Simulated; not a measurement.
**SnS₂ (P-3m1): phonons**

Method: r²SCAN, all-electron LAPW, scalar-relativistic.

Cell and atoms were relaxed beforehand by PAW with this functional.

Command line:

```sh
dft run input.yaml --threads 2 --pin off --max-ram 6144MiB --backend cpu --events-out ev --progress --plain --runs-dir out
```

Input file:

```yaml
crystal:
  lattice:
    - [3.67332368015, 0.0, 0.0]
    - [-1.83666184008, 3.18119162333, 0.0]
    - [0.0, 0.0, 6.26473575442]
  atoms:
    - { symbol: Sn, position: [0.0, 0.0, 0.0] }
    - { symbol: S, position: [0.333333333333, 0.666666666667, 0.233368524206] }
    - { symbol: S, position: [0.666666666667, 0.333333333333, 0.766631475794] }
kpoints:
  mp_grid: { grid: [6, 6, 4] }
scf:
  occupations: { method: fixed }
hamiltonian:
  xc: r2scan
  pseudopotentials: { kind: all_electron, lapw: { basis_error: 0.001 } }
phonons:
  qmesh: [2, 2, 2]
  qpath:
    path:
      - [0.0, 0.0, 0.0]
      - [0.5, 0.0, 0.0]
      - [0.3333333333, 0.3333333333, 0.0]
      - [0.0, 0.0, 0.0]
      - [0.0, 0.0, 0.5]
      - [0.5, 0.0, 0.5]
      - [0.3333333333, 0.3333333333, 0.5]
      - [0.0, 0.0, 0.5]
      - [0.5, 0.0, 0.5]
    npoints: 6
  temperatures: { t_min: 0, t_max: 1000, t_step: 100 }
```

The program printed:

```
Warning: RAYON_NUM_THREADS=2 ignored (pool sized by the plan → 2); use --threads N
LAPW: plane waves up to 8.121 Å⁻¹, error target 1.0e-3 eV per atom; small_component_spin mean_spin; S in spheres of 1.087 Å, 14 of its electrons in bands, Dirac shells []; Sn in spheres of 1.412 Å, 22 of its electrons in bands, ...
Engine: dft, aarch64-unknown-linux-gnu
Pseudopotentials: kind: all_electron
Pseudopotential: Sn, LAPW, valence charge 22, lapw/all_electron/scalar/gaussian/Sn, Koelling and Harmon's equation, gaussian nucleus
Pseudopotential: S, LAPW, valence charge 14, lapw/all_electron/scalar/gaussian/S, Koelling and Harmon's equation, gaussian nucleus
Functional definition: r2SCAN
  parameter k0 = 0.174
  parameter k1 = 0.065
  parameter a1 = 4.9479
  exchange = r2scan_x(k0 = k0, k1 = k1, a1 = a1)
  correlation = r2scan_c
davidson cushion auto → on  (no smearing: the cushion is to keep the highest requested band from converging to the state above it; pin scf.eigensolver.cushion to override)
Crystal: 6 atoms, lattice volume = 146.414 Å³
Basis set: ecut = 251.29693418509132 eV, 1329 PW (Γ), FFT grids on a1, a1+a2, a3, exchange–correlation at level 3
Bands: 60, of which v1, the nominal top of the filled ones, is band 50 counted from 1 (49 counted from 0)
Symmetry: 8 space group operations
k-points: 28 of 72
Non-local potential: Sn, projectors of the file, none
Non-local potential: S, projectors of the file, none
Initial density: superposition of atomic densities (chi_scale 0.1, normalization cell, long waves kept (reshape's long-wave potential 0.21 eV rms))
Initial wavefunctions: plane waves of lowest kinetic energy (no species holds an atomic orbital)
Functional: x = r2scan, c = r2scan; τ floored in thin density (d = 2e-4 eV/Å³)
iter 1 solved again at ethr=3.06e-3 eV; its pass at ethr=1.00e-1 eV (dr2=3.06e0 eV) is discarded
SCF iter   1: F=—  HF=-379695.765481 eV  |F-HF|=—  |Δ(HF+E_count)|=         —  Δρ=3.56e-2  dr2=3.06e0  dr2_τ=7.84e-1  ethr=3.06e-3  ⟨swp⟩=2.0  Hψ=11562  notcnv=0
preconditioner: auto → Resta (q_TF=auto, 2.560 Å⁻¹)  ε∞=2.7  [insulator: Δε(μ)=2.317 eV  Ē_g=16.921 eV  n_scr=38 (ndim 8)  ℏωp=22.1 eV  f_vac=0.163  ε∞_Penn≈2.7]
SCF iter   2: F=—  HF=-379695.120968 eV  |F-HF|=—  |Δ(HF+E_count)|=   6.45e-1  Δρ=1.60e-2  dr2=4.40e-1  dr2_τ=2.54e-1  ethr=3.06e-3  ⟨swp⟩=3.0  Hψ=4908  notcnv=0
SCF iter   3: F=—  HF=-379695.186032 eV  |F-HF|=—  |Δ(HF+E_count)|=   6.51e-2  Δρ=7.35e-3  dr2=9.05e-2  dr2_τ=1.51e-2  ethr=4.40e-4  ⟨swp⟩=2.0  Hψ=4816  notcnv=0
iter 4 solved again at ethr=1.99e-6 eV; its pass at ethr=9.05e-5 eV (dr2=1.99e-3 eV) is discarded
SCF iter   4: F=—  HF=-379695.212874 eV  |F-HF|=—  |Δ(HF+E_count)|=         —  Δρ=1.23e-3  dr2=1.98e-3  dr2_τ=3.08e-2  ethr=1.99e-6  ⟨swp⟩=2.7  Hψ=8764  notcnv=0
the basis was enlarged: its passes take 3.2 MiB over the memory plan, 2 of 2 planned eigensolver slots
SCF iter   5: F=—  HF=-379695.213431 eV  |F-HF|=—  |Δ(HF+E_count)|=   5.56e-4  Δρ=2.74e-4  dr2=8.16e-5  dr2_τ=1.52e-3  ethr=1.98e-6  ⟨swp⟩=3.1  Hψ=5370  notcnv=0
SCF iter   6: F=—  HF=-379695.213537 eV  |F-HF|=—  |Δ(HF+E_count)|=   1.07e-4  Δρ=1.06e-4  dr2=1.34e-5  dr2_τ=4.85e-7  ethr=8.16e-8  ⟨swp⟩=3.7  Hψ=5424  notcnv=0
[... 140 lines left out ...]
SCF iter   4: F=—  HF=-379695.213296 eV  |F-HF|=—  |Δ(HF+E_count)|=   2.04e-7  Δρ=2.60e-5  dr2=3.81e-6  dr2_τ=3.62e-7  ethr=1.03e-8  ⟨swp⟩=3.2  Hψ=5013  notcnv=0
SCF iter   5: F=—  HF=-379695.213296 eV  |F-HF|=—  |Δ(HF+E_count)|=   1.64e-8  Δρ=1.06e-5  dr2=4.09e-7  dr2_τ=9.61e-8  ethr=3.81e-9  ⟨swp⟩=3.0  Hψ=4601  notcnv=0
iter 6 solved again at ethr=2.46e-11 eV; its pass at ethr=4.09e-10 eV (dr2=2.46e-8 eV) is discarded
SCF iter   6: F=—  HF=-379695.213296 eV  |F-HF|=—  |Δ(HF+E_count)|=   4.82e-8  Δρ=3.13e-6  dr2=2.46e-8  dr2_τ=9.06e-9  ethr=2.46e-11  ⟨swp⟩=2.0  Hψ=8295  notcnv=0
SCF iter   7: F=—  HF=-379695.213296 eV  |F-HF|=—  |Δ(HF+E_count)|=   1.21e-8  Δρ=7.09e-7  dr2=8.98e-10  dr2_τ=3.85e-9  ethr=2.46e-11  ⟨swp⟩=3.1  Hψ=5039  notcnv=0
SCF iter   8: F=-379695.213296 eV  HF=-379695.213296 eV  |F-HF|=1.16e-10  |Δ(HF+E_count)|=   1.16e-9  Δρ=2.06e-7  dr2=7.41e-11  dr2_τ=1.19e-10  ethr=7.85e-12 (applied; sched 1.00e-12)  ⟨swp⟩=2.7  Hψ=4500  notcnv=0
SCF 19 converged in 8 iterations: F = -379695.213296 eV  dr2 = 7.41e-11
SCF converged after 2 iterations
Free energy (F): -379695.213571 eV
Harris-Foulkes:  -379695.213571 eV  (|F-HF|=0.00e0)
Internal energy: -379695.213571 eV  (E = F + TS)
E sigma→0 (E₀):  -379695.213571 eV
Fermi energy:    6.675458 eV
--- Per-component energies (eV) ---
  E_band       = -6796.688831
  E_kinetic    = 397245.621823
  E_xc         = -11856.244640
  E_electrostatic = -765084.590754  (all electrons and nuclei)
  E_smearing   = -0.000000  (= −TS)
  E_closure    = 0.000000  (closes the sum)
  Σ components = -379695.213571   (vs F -379695.213571, Δ=0.00e0)
  Basis errors (estimates in eV, not in F): energy 7.0e-4 per atom: plane waves 6.5e-4 (3.7e-4 summed), levels above the bands 0.0e0, relativity 2.6e-8, radial functions 4.6e-5, core shells 4.6e-8; eigenvalues (radial functions ...
--- Forces (eV/Å), atoms counted from 1 ---
  atom   1  Sn     0.00000000     0.00000000     0.00000000
  atom   2  S      0.00000000    -0.00000000    -0.00665771
  atom   3  S     -0.00000000     0.00000000     0.00665771
  atom   4  Sn     0.00000000     0.00000000     0.00000000
  atom   5  S      0.00000000    -0.00000000    -0.00665771
  atom   6  S     -0.00000000     0.00000000     0.00665771
  max |Σ_I F_I| component: 8.27e-25 eV/Å
--- Phonons: 15 displaced members + 3 references (amplitude of the first 0.01 Å, Σ member SCF iterations 107) ---
  ASR residual: 6.112e-4 → 0.000e0 eV/Å²; symmetrization residual: 1.569e-3 eV/Å²
  largest component of a force at the reference: 6.7e-3 eV/Å
  ASR residual per site (eV/Å²): 6.11e-4 5.77e-4 5.77e-4
  Γ frequencies (cm⁻¹): 0.00 0.00 0.00 202.98 202.98 205.56 205.56 313.01 344.69
--- Phonons (by wavevector): 4 wavevectors in 3 supercells ---
  supercell 1 (2 cells, vectors [1, 0, 0], [0, 2, 0], [0, 0, 1] in multiples of the cell's): 6 displaced members by 0.01 Å; free energy -379695.213571 eV; taken off its force constants: by the sum rule 6.1e-4, by the ...
  symmetry images taken by strict's conditions (phonons.symmetry_images: auto; settled by no image being taken that strict refuses)
  supercell 2 (2 cells, vectors [1, 0, 0], [0, 2, 0], [0, -3, 1] in multiples of the cell's): 6 displaced members by 0.01 Å; free energy -379695.213571 eV; taken off its force constants: by the sum rule 5.7e-4, by the ...
  symmetry images taken by strict's conditions (phonons.symmetry_images: auto; settled by no image being taken that strict refuses)
  supercell 3 (2 cells, vectors [1, 0, 0], [0, 1, 0], [0, 0, 2] in multiples of the cell's): 3 displaced members by 0.01 Å; free energy -379695.213571 eV; taken off its force constants: by the sum rule 9.8e-4, by the ...
  symmetry images taken by strict's conditions (phonons.symmetry_images: auto; settled by no image being taken that strict refuses)
  q = [0.0000, 0.0000, 0.0000] (star 1, supercell 1; hermiticity 4.68e-17, symmetrization 4.15e-5): -0.00 0.00 0.00 202.98 202.98 205.56 205.56 313.01 344.69
  q = [0.0000, 0.0000, -0.5000] (star 1, supercell 3; hermiticity 1.22e-16, symmetrization 3.76e-16): 17.93 17.93 29.45 198.05 198.05 209.56 209.56 310.84 359.01
  q = [0.0000, -0.5000, 0.0000] (star 3, supercell 1; hermiticity 1.26e-16, symmetrization 2.67e-16): 75.67 98.61 172.19 183.57 246.22 255.83 286.97 306.13 311.74
  q = [0.0000, -0.5000, -0.5000] (star 3, supercell 2; hermiticity 1.26e-16, symmetrization 2.67e-16): 75.70 98.19 172.65 191.14 243.53 253.58 282.40 307.63 311.76
  joined force constants: q→R imaginary residual 2.35e-17
  density of states and harmonic sums: on the 20×20×10 q-mesh, interpolated from the force constants of a 2×2×2 supercell (no non-analytic term)
  largest difference from the sums on the solved wave vectors: F 7.38e-2 eV, S 1.04e-4 and C_V 3.06e-5 eV/K
```

Self-consistency was reached.

**Zone-centre phonons**

Harmonic phonons of a crystal by Kohn-Sham DFT at the given cell, standard atomic masses, acoustic sum rule imposed; negative wavenumbers are unstable modes; optical zone-centre levels upwards with Mulliken labels, activity, and the element with most of the kinetic energy.

```
Point group : -3m
```

```tsv
number	phonon wavenumber (cm⁻¹)	label	infrared	raman	lead element
1	203	Eg	no	yes	S
2	205.6	Eu	yes	no	S
3	313	A1g	no	yes	S
4	344.7	A2u	yes	no	S
```

Phonons on the q mesh:

One row a degenerate set, branches counted upwards.

```
Unstable phonons : no
```

| point | q a (r.l.u.) | q b (r.l.u.) | q c (r.l.u.) | branch | phonon wavenumber (cm⁻¹) | degeneracy |
| --- | --- | --- | --- | --- | --- | --- |
| Gamma | 0 | 0 | 0 | 4 | 203 | 2 |
| Gamma | 0 | 0 | 0 | 6 | 205.6 | 2 |
| Gamma | 0 | 0 | 0 | 8 | 313 | 1 |
| Gamma | 0 | 0 | 0 | 9 | 344.7 | 1 |
| M | 0.5 | 0 | 0 | 1 | 75.7 | 1 |
| M | 0.5 | 0 | 0 | 2 | 98.6 | 1 |
| M | 0.5 | 0 | 0 | 3 | 172.2 | 1 |
| M | 0.5 | 0 | 0 | 4 | 183.6 | 1 |
| M | 0.5 | 0 | 0 | 5 | 246.2 | 1 |
| M | 0.5 | 0 | 0 | 6 | 255.8 | 1 |
| M | 0.5 | 0 | 0 | 7 | 287 | 1 |
| M | 0.5 | 0 | 0 | 8 | 306.1 | 1 |
| M | 0.5 | 0 | 0 | 9 | 311.7 | 1 |
| A | 0 | 0 | 0.5 | 1 | 17.9 | 2 |
| A | 0 | 0 | 0.5 | 3 | 29.4 | 1 |
| A | 0 | 0 | 0.5 | 4 | 198 | 2 |
| A | 0 | 0 | 0.5 | 6 | 209.6 | 2 |
| A | 0 | 0 | 0.5 | 8 | 310.8 | 1 |
| A | 0 | 0 | 0.5 | 9 | 359 | 1 |
| L | 0.5 | 0 | 0.5 | 1 | 75.7 | 1 |
| L | 0.5 | 0 | 0.5 | 2 | 98.2 | 1 |
| L | 0.5 | 0 | 0.5 | 3 | 172.6 | 1 |
| L | 0.5 | 0 | 0.5 | 4 | 191.1 | 1 |
| L | 0.5 | 0 | 0.5 | 5 | 243.5 | 1 |
| L | 0.5 | 0 | 0.5 | 6 | 253.6 | 1 |
| L | 0.5 | 0 | 0.5 | 7 | 282.4 | 1 |
| L | 0.5 | 0 | 0.5 | 8 | 307.6 | 1 |
| L | 0.5 | 0 | 0.5 | 9 | 311.8 | 1 |

Caveats: no dispersion correction, so the spacing and stiffness between layers or molecules are poor; no LO-TO term at the zone centre.

It took 18 min on 2 threads of Arm Neoverse V1, with other jobs on the host, peak memory 0.86 GiB.
